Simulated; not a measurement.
**Run, KAgSe**

Input file of the program:

```yaml
crystal:
  lattice:
    - [4.550253, 0.0, 0.0]
    - [0.0, 4.550253, 0.0]
    - [0.0, 0.0, 7.6408]
  atoms:
    - { symbol: Ag, position: [0.0, 0.0, 0.0] }
    - { symbol: Ag, position: [0.5, 0.5, 0.0] }
    - { symbol: Se, position: [0.0, 0.5, 0.2158] }
    - { symbol: Se, position: [0.5, 0.0, 0.7842] }
    - { symbol: K, position: [0.0, 0.5, 0.6579] }
    - { symbol: K, position: [0.5, 0.0, 0.3421] }
  symmetry: { tolerance: 0.0003 }
kpoints:
  mp_grid: { grid: [6, 6, 4], shift: [0, 0, 0] }
  band_path:
    path:
      - [0.0, 0.0, 0.0]
      - [0.0, 0.5, 0.0]
      - [0.5, 0.5, 0.0]
      - [0.0, 0.0, 0.0]
      - [0.0, 0.0, 0.5]
      - [0.0, 0.5, 0.5]
      - [0.5, 0.5, 0.5]
      - [0.0, 0.0, 0.5]
      - [0.0, 0.5, 0.0]
      - [0.0, 0.5, 0.5]
      - [0.5, 0.5, 0.0]
    npoints: 6
magnetization:
  spin_polarized: false
scf:
  occupations: { method: methfessel_paxton, width: 0.1789 }
  lower_state_search: "off"
  max_iter: 200
hamiltonian:
  pseudopotentials: { kind: paw }
  xc: pbe
basis:
  ecutwfc: 420
  fft_grid_basis: typed
output:
  forces: true
  stress: true
  eigenvalues: true
  bader: true
  populations: true
  elf: true
  write_potential: true
  volumetric_format: npy
  dos:
    e_range: [-12, 8]
    de: 0.05
    projected: { site_lists: { Ag: [Ag], K: [K], Se: [Se] } }
checkpoint:
  read: saved_state
```

The saved state is an earlier solution for the same cell, perhaps on another mesh. 

Excerpt of what it printed:

```
SCF iter   1: F=—  Δρ=7.07e-4  dr2=2.51e-3
SCF iter   2: F=—  S|Δr|=    0.00e0  Δρ=3.55e-4  dr2=6.83e-4
SCF iter   3: F=—  S|Δr|=    0.00e0  Δρ=9.51e-5  dr2=2.15e-5
SCF iter   4: F=—  S|Δr|=    0.00e0  Δρ=5.17e-5  dr2=4.96e-6
SCF iter   5: F=—  S|Δr|=    0.00e0  Δρ=1.57e-5  dr2=4.12e-7
SCF iter   6: F=-29198.8280 eV  S|Δr|=    0.00e0  Δρ=4.93e-6  dr2=3.71e-8
Free energy (F): -29198.8280 eV
Harris-Foulkes:  -29198.8280 eV  (|F-HF|=3.11e-8)
Internal energy: -29198.8303 eV  (E = F + TS)
E sigma→0 (E₀):  -29198.8286 eV
Entropy (-TS):   0.0023 eV (0.381 meV/atom)
Fermi energy:    7.9204 eV
Step filling:    the computed levels leave a gap of 0.4880 eV = 2.7 smearing widths at the electron count; against every level under it full and every level over it empty, smearing changes F+E_penalty+E_count by +1.394 meV and its σ→0 estimate by +0.823 meV
--- Per-component energies (eV) ---
  E_band       = -1684.6488
  E_kinetic    = 1802.4328
  E_local      = -14820.1451  (includes V_loc(G=0)·N_el)
  E_nonlocal   = -1001.8892
  E_hartree    = 6889.7713
  E_xc         = -848.0908
  E_vxc        = -995.3842  (∫ρ·V_xc dr)
  E_paw        = -13194.4273  (= ΣΔE_a)
  E_vpaw       = -449.1910  (= ΣTr[D̂ρ^β])
  E_aug_tail   = -0.0005  (compensation charges beyond the density's cutoff)
  E_ewald      = -8026.4815
  E_smearing   = 0.0023  (= −TS)
--- Forces (eV/Å), atoms counted from 1 ---
  atom   1  Ag     0.0000     0.0000     0.0000
  atom   2  Ag     0.0000     0.0000     0.0000
  atom   3  Se     0.0000     0.0000     0.0469
  atom   4  Se     0.0000     0.0000    -0.0469
  atom   5  K      0.0000     0.0000     0.0691
  atom   6  K      0.0000     0.0000    -0.0691
--- Stress (GPa, compression-positive) ---
        0.4399       0.0000       0.0000
        0.0000       0.4399       0.0000
        0.0000       0.0000       0.7816
  P = ⅓ Tr σ = 0.5538 GPa (5.538 kbar)
--- Löwdin populations: 6 sites ---
  site symbol       q [e]
     0     Ag     18.5422
     1     Ag     18.5422
     2     Se     16.9499
     3     Se     16.9499
     4      K      8.3103
     5      K      8.3103
  spilling = 0.0045 (of n_electrons = 88.0000)
--- Bader charges: 6 sites ---
  site symbol  charge [e]  shift [e]
     0     Ag      0.1767     0.0002
     1     Ag      0.1767     0.0002
     2     Se     -0.9345     0.0002
     3     Se     -0.9345     0.0002
     4      K      0.7578     0.0000
     5      K      0.7578     0.0000
```

Origin: a database entry at a rescaled volume. Caveats: wide smearing.

Run time: the run behind this (6 atoms in its input) took 58 s of wall time on one thread (processor not recorded). The program was a development build.
